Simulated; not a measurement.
MgO2H2 (from a published structure, hydrogen sites as listed), relaxed with r2SCAN+rVV10 in a PAW code. Space group P-3m1 (No. 164), trigonal; a = 3.134 Å, c = 4.613 Å in the conventional setting, 7.85 Å³ an atom. Around Mg lie 6 O at 2.09 Å; around H lie 1 O at 0.96 Å; around O lie 1 H at 0.96 Å and 3 Mg at 2.09 Å.

The axes x, y and z are those of this cell:
```xyz
5
Lattice="2.7139 -1.5669 0.0000 2.7139 1.5669 0.0000 0.0000 0.0000 4.6125" Properties=species:S:1:pos:R:3 pbc="T T T"
Mg    0.0000    0.0000    0.0000
H     1.8092    0.0000    2.6141
H     3.6185    0.0000    1.9984
O     1.8092    0.0000    3.5752
O     3.6185    0.0000    1.0373
```

Unstrained: With PBE the gap is 4.596 eV and direct, at Γ. r2SCAN gives a direct gap of 5.321 eV at Γ. With HSE06 the gap is 6.452 eV and direct, at Γ. Meshes: PBE 12×12×6, r2SCAN 12×12×6, HSE06 6×6×4. Strains are changes of length per length. After each strain the atoms were relaxed again with r2SCAN+rVV10 in this cell and within any symmetry left, so distortions that break it or need a larger cell weren't tested; points keep the names that they have in the unstrained zone. Computed at 0 K without zero-point motion; spin polarisation is off.

(1) Apply biaxial +5.99 % in x and y, z held. How far does the gap move, against the unstrained cell?

(2) For epitaxial -5.83 % in the xy plane, how far does the free direction move, and what happens to the gap?

(3) Apply uniaxial -4.84 % along y, other directions held. How far does the gap move, against the unstrained cell?

(4) Order the strained cells by their HSE06 gap, smallest first.
A. biaxial +5.99 % in x and y, z held
B. epitaxial -5.83 % in the xy plane
C. uniaxial -4.84 % along y, other directions held

## Answers

(1) PBE: the gap goes from 4.596 to 4.051 eV (-0.545 eV). r2SCAN: the gap goes from 5.321 to 4.732 eV (-0.589 eV). HSE06: the gap goes from 6.452 to 5.828 eV (-0.624 eV).

(2) The normal strain at zero normal stress is +2.62 %, 0.45 of the in-plane strain with the sign turned. PBE: the gap goes from 4.596 to 4.895 eV (+0.299 eV). r2SCAN: the gap goes from 5.321 to 5.640 eV (+0.319 eV). HSE06: the gap goes from 6.452 to 6.821 eV (+0.369 eV).

(3) PBE: the gap goes from 4.596 to 4.700 eV (+0.104 eV). r2SCAN: the gap goes from 5.321 to 5.439 eV (+0.118 eV). HSE06: the gap goes from 6.452 to 6.588 eV (+0.136 eV).

(4) A (5.83 eV), C (6.59 eV), B (6.82 eV).

The meshes of the hybrids are coarse, so their gaps aren't converged to the digits shown.

Wall time of the runs with 5 atoms in the input: PBE single point (4 runs), 1.2 to 2.6 s each; r2SCAN single point (4 runs), 2.4 to 5.2 s each; HSE06 single point (4 runs), 17 to 23 s each. They ran on 4 threads of Arm Neoverse V1. Launch command: `dft run input.yaml --threads 4 --pin off --max-ram 4608MiB --backend cpu --events-out ev --progress --plain --runs-dir out`. Each time covers all that its run computed. The hosts were shared, so the times are rough. The program was a development build.
